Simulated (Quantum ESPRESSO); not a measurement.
AlAs in Quantum ESPRESSO: the effect of functional

The system is AlAs.

```
CELL_PARAMETERS angstrom
0.00000 2.83040 2.83040
2.83040 0.00000 2.83040
2.83040 2.83040 0.00000
ATOMIC_POSITIONS crystal
As 0.75000 0.75000 0.75000
Al 0.00000 0.00000 0.00000
```

Alike in all runs:

| Item | Value |
| --- | --- |
| Program | Quantum ESPRESSO 7.5 |
| Task | band structure |
| Potentials or basis | SG15 PBE 1.2 |
| Cutoff | 1020 eV |
| Density cutoff | 4082 eV |
| k mesh | 8 × 8 × 8 |
| Occupations | fermi-dirac, width 0.05 eV |
| Spin | no spin polarisation |

| functional | gap on the mesh (eV) | pressure (GPa) |
| --- | --- | --- |
| LDA | 1.24 | 0.1 |
| PBEsol | 1.26 | 1.5 |
| PBE | ? | ? |
| RPBE | 1.53 | 4.1 |
| AM05 | 1.32 | 1.8 |
| revPBE | 1.50 | 3.8 |

What does the run with functional PBE give?

gap on the mesh 1.43 eV; pressure 2.6 GPa.

Caveats: the potentials were made for another functional, which shifts forces and pressure (some runs).

Timing: 6 timed runs behind this (inputs of 2 atoms) needed 55 to 59 s of wall time each (median 57 s), on one thread of Intel Xeon Platinum 8223CL (Skylake/Cascade Lake). The hosts were shared with other jobs, which can slow a run.
